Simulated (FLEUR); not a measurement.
Crystal: TiSe2.

```xyz
3
Lattice="3.5360 0.0000 0.0000 -1.7680 3.0623 0.0000 0.0000 0.0000 6.0040" Properties=species:S:1:pos:R:3 pbc="T T T"
Se    1.7680    1.0208    4.4718
Se    0.0000    2.0415    1.5322
Ti    0.0000    0.0000    0.0000
```

Program: FLEUR MaX-R8.1 (later development tree). Alike in all runs: task band structure; potentials or basis all-electron, FLAPW; cell as given; smearing fermi-dirac 0.05 eV. Hardware: 1 thread of Arm Neoverse V1 (shared host).

Task: Order these runs on this cell by their wall time, lowest first.
A. level Wu-Cohen GGA; spin SOC, no magnetisation; k mesh 7 × 7 × 4; gmax 13.6 1/bohr; lmax Se 9, Ti 9; kmax 4.39 1/bohr
B. level PBE; spin off; k mesh 9 × 9 × 5; inpgen profile moderate; gmax 22.5 1/bohr; lmax Se 9, Ti 9; kmax 4.5 1/bohr
C. level PBE; spin off; k mesh 9 × 9 × 5; inpgen profile fast; gmax 20 1/bohr; lmax Se 6, Ti 6; kmax 4 1/bohr

Result: C (99 s), B (220 s), A (450 s).

Caveats: spin-orbit coupling is added in second variation on a limited number of bands (some runs).
